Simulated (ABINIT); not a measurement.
Al2O3:

```
Al O
1.0
     3.01748    0.00000    0.00000
    -1.50874    2.61322    0.00000
     0.00000    0.00000    7.57464
Al O
2 3
Direct
  0.00000 0.00000 0.72205
  0.00000 0.00000 0.27795
  0.00000 0.00000 0.50000
  0.66667 0.33333 0.80055
  0.33333 0.66667 0.19945
```

Measurements of this composition are mostly on another form, of space group No. 167.

| Quantity | Value |
| --- | --- |
| Program | ABINIT 10.8.3 (patched build) |
| Task | single point |
| Functional | PBE |
| Potentials or basis | JTH PAW PBE v2.0 |
| Cutoff | 626 eV |
| k mesh | 10 × 10 × 4 |
| Occupations | fermi-dirac, width 0.05 eV |
| Spin | no spin polarisation |

On this cell: pressure 0.0 GPa; largest force 0.060 eV/Å; band gap on the k mesh 2.28 eV, direct.

The same run follows on a disturbed copy (atoms moved at random, drawn with an rms of 0.05 Å):

```
CELL_PARAMETERS angstrom
3.01748 0.00000 0.00000
-1.50874 2.61322 0.00000
0.00000 0.00000 7.57464
ATOMIC_POSITIONS crystal
Al 0.00098 0.99982 0.71707
Al 0.00858 0.00974 0.28346
O 0.00013 0.99387 0.50134
O 0.68815 0.33219 0.80150
O 0.32909 0.66704 0.19627
```

Q: What changes?

A: The energy moves by +26.4 meV/atom; pressure 1.9 GPa; largest force 2.423 eV/Å; band gap on the k mesh 2.96 eV, direct.

Forces in eV/Å, atoms in the order of the input:
```
Al   0.748 -0.109  2.302
Al  -0.244 -0.241 -1.937
O    0.026 -0.036 -0.663
O   -0.796  0.122 -0.604
O    0.266  0.265  0.902
```

Stress tensor (GPa, compression positive):
```
-2.65 -1.60 -2.07
-1.60 -2.31 -0.29
-2.07 -0.29 10.80
```

Caveats: the atomic spheres overlap.

A k mesh can miss the band edges.

Time and hardware: of two timed runs behind this (PBE single point; inputs of 5 atoms), the shorter took 87 s of wall time and the longer 5.2 min, on one thread of Arm Neoverse V1. Launch command: `abinit run.abi > log 2>&1`. The hosts were shared, so the times are rough.
